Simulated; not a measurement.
MgSb2O6 (P4_2/mnm) from a database structure, relaxed with r2SCAN. It is tetragonal, P4_2/mnm (No. 136); conventional cell a = 4.667 Å, c = 9.263 Å, 11.21 Å³ an atom. Around Mg lie 6 O at 2.05–2.06 Å; around Sb lie 6 O at 1.98–2.00 Å; around O lie 2 Sb at 1.98–1.99 Å and 1 Mg at 2.06 Å; around O lie 2 Sb at 2.00 Å and 1 Mg at 2.05 Å.

```
CELL_PARAMETERS angstrom
4.66741 0.00000 0.00000
0.00000 4.66741 0.00000
0.00000 0.00000 9.26345
ATOMIC_POSITIONS crystal
Mg 0.00000 0.00000 0.00000
Mg 0.50000 0.50000 0.50000
Sb 0.50000 0.50000 0.83229
Sb 0.00000 0.00000 0.33229
Sb 0.50000 0.50000 0.16771
Sb 0.00000 0.00000 0.66771
O 0.69844 0.69844 0.67200
O 0.30156 0.30156 0.67200
O 0.69844 0.69844 0.32800
O 0.19844 0.80156 0.17200
O 0.80156 0.19844 0.17200
O 0.80156 0.19844 0.82800
O 0.31009 0.31009 0.00000
O 0.18991 0.81009 0.50000
O 0.81009 0.18991 0.50000
O 0.68991 0.68991 0.00000
O 0.30156 0.30156 0.32800
O 0.19844 0.80156 0.82800
```

3 runs of the program on this cell differ in the functional (and in the settings that go with it). Levels are in eV from each run's valence top; v1 is the last filled band, c1 the first empty one.

Run A, mean stress -1.7 GPa (compression positive):

| point | v2 | v1 | c1 | c2 |
| --- | --- | --- | --- | --- |
| Γ | -0.69 | 0.00 | 3.94 | 6.28 |
| X | -0.67 | -0.67 | 6.71 | 6.71 |
| M | -0.74 | -0.74 | 6.29 | 6.29 |
| Z | -0.26 | -0.26 | 5.10 | 5.10 |
| R | -0.69 | -0.69 | 6.90 | 6.90 |
| A | -0.90 | -0.90 | 6.49 | 6.49 |

Run B, mean stress +8.2 GPa (compression positive):

| point | v2 | v1 | c1 | c2 |
| --- | --- | --- | --- | --- |
| Γ | -0.75 | 0.00 | 1.49 | 3.61 |
| X | -0.67 | -0.67 | 4.03 | 4.03 |
| M | -0.78 | -0.78 | 3.63 | 3.63 |
| Z | -0.24 | -0.24 | 2.59 | 2.59 |
| R | -0.67 | -0.67 | 4.17 | 4.17 |
| A | -0.92 | -0.92 | 3.80 | 3.80 |

Run C, mean stress -1.6 GPa (compression positive):

| point | v2 | v1 | c1 | c2 |
| --- | --- | --- | --- | --- |
| Γ | -0.70 | 0.00 | 3.20 | 5.50 |
| X | -0.67 | -0.67 | 5.93 | 5.93 |
| M | -0.74 | -0.74 | 5.52 | 5.52 |
| Z | -0.25 | -0.25 | 4.34 | 4.34 |
| R | -0.68 | -0.68 | 6.11 | 6.11 |
| A | -0.90 | -0.90 | 5.71 | 5.71 |

**Question.** Match the runs to PBE, HSE06, PBE0.

**Answer.** A is PBE0, B is PBE, C is HSE06. In order of the gap: PBE 1.49, HSE06 3.20, PBE0 3.94 eV.

Calculated for a static, non-magnetic cell.

No spin-orbit coupling is included; it can move band edges with weight on the heavy atoms by tenths of an eV.

The program warns that its thresholds are loose for a hybrid's stress.

The meshes of the hybrids are coarse, so their gaps aren't converged to the digits shown.

Wall times with 18 atoms in the input: PBE band structure, 27 s; r2SCAN relaxation, 43 s; PBE relaxation, 50 s; PBE0 single point, 1.8 min; HSE06 single point, 1.9 min. They ran on one NVIDIA H100 GPU, with 4 threads of AMD EPYC 7R13 (Zen 3). The times give a sense of scale, and aren't a controlled comparison. The hosts were shared with other jobs. The program was a development build.
